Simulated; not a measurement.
**FeO: the effect of functional**

Crystal: FeO.

```xyz
2
Lattice="-1.5914 1.5914 2.0694 1.5914 -1.5914 2.0694 1.5914 1.5914 -2.0694" Properties=species:S:1:pos:R:3 pbc="T T T"
Fe    0.0000    0.0000    0.0000
O     0.0000    0.0000    2.0694
```

The cell comes from a database or a generator and needn't be the stable form of this composition.

The cell isn't the ideal one: volume scaled by 0.98.

Alike in all runs:

* Program: an electronic-structure code
* Task: single point
* Potentials or basis: all-electron LAPW, scalar-relativistic
* Cutoff: 381 eV (chosen from the basis error)
* Basis error allowed: 0.001 eV/atom
* k mesh: 12 × 12 × 12
* Occupations: fermi-dirac, width 0.05 eV
* Spin: collinear spin, ferromagnetic start
* Starting moments: [3.0, 0.0] μB

```tsv
functional	pressure (GPa)
LDA	-20.1
PBEsol	?
r2SCAN	-9.0
```

Task: What does the run with functional PBEsol give?

Result: Pressure -13.5 GPa.

Caveats: a cell with one magnetic atom can't hold antiferromagnetic order, which such compounds often take.

Wall-clock times with 2 atoms in the input: PBEsol single point, 10 s; LDA single point, 11 s; r2SCAN single point, 2.4 min. They ran on 2 threads of AMD EPYC 9R45 (Zen 5). The times give a sense of scale, and aren't a controlled comparison. The hosts were shared with other jobs. The program was a development build.
